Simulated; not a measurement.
# One atom moved over a plane in ScHO2

Computed with an electronic-structure code, DFT PBEsol, scalar-relativistic, plane waves, PAW. The runs took a 420 eV cutoff, a Γ-centred 9×9×9 mesh and Gaussian smearing (0.05 eV). No spin polarisation. Energies are free energies at this smearing, counted from the undisturbed cell; pressure is positive in compression.

Zero of the scan (as given, not relaxed at this level; it stands at -5.4 GPa, and it needn't be the usual structure):

```
Sc H O
1.0
     1.61659    0.93334    4.53092
    -1.61659    0.93334    4.53092
     0.00000   -1.86668    4.53092
Sc H O
1 1 2
Direct
  0.00000 0.00000 0.00000
  0.50000 0.50000 0.50000
  0.58970 0.58970 0.58970
  0.41030 0.41030 0.41030
```

Atom 2 (H) is moved by p along (0.707, 0.707, 0.000) and q along (0.000, 0.000, 1.000) (Å), all else fixed. Points are written (p, q).

Energy above the undisturbed cell in eV/cell (a dash: not computed):

| p \ q | -0.300 | -0.150 | 0.000 | 0.150 | 0.300 |
| --- | --- | --- | --- | --- | --- |
| -0.300 | ? | 0.21 | 0.24 | 0.21 | 0.34 |
| -0.150 | 0.33 | – | – | – | – |
| 0.000 | ? | – | 0.00 | – | ? |
| 0.150 | – | – | – | – | 0.33 |
| 0.300 | 0.34 | 0.21 | 0.24 | 0.21 | ? |

(1) Fill in the withheld energies.

Answers

(1) (-0.300, -0.300): 0.34; (0.000, -0.300): 0.35; (0.000, 0.300): 0.35; (0.300, 0.300): 0.34.

Timing: 8 of the runs behind this (PBEsol single point; inputs of 4 atoms) took 2 to 15 s of wall time each (median 13 s), on one thread (processor not recorded). The program was a development build.
